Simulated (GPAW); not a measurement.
The system is Cd2SeS.

```
Cd Se S
1.0
     4.29765    0.00000    0.00000
    -2.14883    3.72188    0.00000
     0.00000    0.00000    7.00787
Cd Se S
2 1 1
Direct
  0.33333 0.66667 0.00964
  0.00000 0.00000 0.49023
  0.33333 0.66667 0.62575
  0.00000 0.00000 0.12238
```

The cell comes from a database or a generator and needn't be the stable form of this composition.

| Item | Value |
| --- | --- |
| Program | GPAW 26.7.0 |
| Task | single point |
| Functional | PBE |
| Potentials or basis | GPAW PAW data sets (gpaw-data 1.2.1) |
| Cutoff | 600 eV |
| Basis | pw |
| k mesh | 7 × 7 × 4 |
| Occupations | fermi-dirac, width 0.05 eV |
| Spin | no spin polarisation |

On this cell: pressure -0.5 GPa; largest force 0.038 eV/Å; band gap on the k mesh 0.67 eV, direct.

The same run follows on a disturbed copy (atoms moved at random, drawn with an rms of 0.05 Å):

```
Cd Se S
1.0
     4.29765    0.00000    0.00000
    -2.14883    3.72188    0.00000
     0.00000    0.00000    7.00787
Cd Se S
2 1 1
Cartesian
  -0.0287 2.4756 0.0868
  -0.0162 0.0098 3.4753
  0.0503 2.4690 4.3747
  0.0440 -0.0182 0.8494
```

Q: What changes?

A: The energy moves by +7.6 meV/atom; pressure -0.4 GPa; largest force 0.432 eV/Å; band gap on the k mesh 0.68 eV, direct.

Forces on the atoms (eV/Å):
```
Cd   0.296 -0.082 -0.061
Cd   0.318 -0.084 -0.280
Se  -0.317  0.076  0.185
S   -0.298  0.089  0.155
```

Stress tensor (GPa, compression positive):
```
-0.06  0.14 -0.58
 0.14  0.02  0.15
-0.58  0.15 -1.00
```

Cost: of two timed runs behind this (PBE single point; inputs of 4 atoms), the shorter took 53 s of wall time and the longer 2.9 min, on one thread of Arm Neoverse V2. The hosts were shared with other jobs, which can slow a run.
